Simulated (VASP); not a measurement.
Crystal: AlSi53 (a cell with a defect).

```
CELL_PARAMETERS angstrom
0.00000 8.16555 8.16555
8.16555 0.00000 8.16555
8.16555 8.16555 0.00000
ATOMIC_POSITIONS crystal
Al 0.16667 0.16667 0.16667
Si 0.16667 0.16667 0.50000
Si 0.16667 0.16667 0.83333
Si 0.16667 0.50000 0.16667
Si 0.16667 0.50000 0.50000
Si 0.16667 0.50000 0.83333
Si 0.16667 0.83333 0.16667
Si 0.16667 0.83333 0.50000
Si 0.16667 0.83333 0.83333
Si 0.50000 0.16667 0.16667
Si 0.50000 0.16667 0.50000
Si 0.50000 0.16667 0.83333
Si 0.50000 0.50000 0.16667
Si 0.50000 0.50000 0.50000
Si 0.50000 0.50000 0.83333
Si 0.50000 0.83333 0.16667
Si 0.50000 0.83333 0.50000
Si 0.50000 0.83333 0.83333
Si 0.83333 0.16667 0.16667
Si 0.83333 0.16667 0.50000
Si 0.83333 0.16667 0.83333
Si 0.83333 0.50000 0.16667
Si 0.83333 0.50000 0.50000
Si 0.83333 0.50000 0.83333
Si 0.83333 0.83333 0.16667
Si 0.83333 0.83333 0.50000
Si 0.83333 0.83333 0.83333
Si 0.25000 0.25000 0.25000
Si 0.25000 0.25000 0.58333
Si 0.25000 0.25000 0.91667
Si 0.25000 0.58333 0.25000
Si 0.25000 0.58333 0.58333
Si 0.25000 0.58333 0.91667
Si 0.25000 0.91667 0.25000
Si 0.25000 0.91667 0.58333
Si 0.25000 0.91667 0.91667
Si 0.58333 0.25000 0.25000
Si 0.58333 0.25000 0.58333
Si 0.58333 0.25000 0.91667
Si 0.58333 0.58333 0.25000
Si 0.58333 0.58333 0.58333
Si 0.58333 0.58333 0.91667
Si 0.58333 0.91667 0.25000
Si 0.58333 0.91667 0.58333
Si 0.58333 0.91667 0.91667
Si 0.91667 0.25000 0.25000
Si 0.91667 0.25000 0.58333
Si 0.91667 0.25000 0.91667
Si 0.91667 0.58333 0.25000
Si 0.91667 0.58333 0.58333
Si 0.91667 0.58333 0.91667
Si 0.91667 0.91667 0.25000
Si 0.91667 0.91667 0.58333
Si 0.91667 0.91667 0.91667
```

The cell isn't the ideal one: grid = ENCUT=600 dk=0.35 cell=3x3x3 ISMEAR=0 SIGMA=0.05 LREAL=Auto EDIFF=1e-07.

Base run:

| Property | Result |
| --- | --- |
| Program | VASP 6.6.1 |
| Functional | PBE |
| Potentials or basis | VASP PAW PBE potentials, release 64 (Al, Si) |
| Cutoff | 600 eV |
| k mesh | 2 × 2 × 2 |
| Occupations | gaussian, width 0.05 eV |
| Spin | no spin polarisation |

Its results: band gap on the k mesh none (metal or under the smearing width); pressure 1.7 GPa.

**Question.** The run is repeated on the same cell with these changes: potentials or basis from VASP PAW PBE potentials, release 64 (Al, Si) to VASP PAW PBE potentials, release 64 (Si); valence electrons from 215 to 216. What comes out?

**Answer.** Band gap on the k mesh 0.72 eV; pressure 1.3 GPa.

A k mesh can miss the band edges.

Timing: of two timed runs behind this (PBE single point; inputs of 54 atoms), the shorter took 15 min of wall time and the longer 17 min, on 4 MPI ranks of AMD EPYC 7R43 (Zen 3) or Intel Xeon Platinum 8375C (Ice Lake). Launch command: `mpirun -np 4 vasp_std > vasp.out`. The hosts were shared with other jobs.
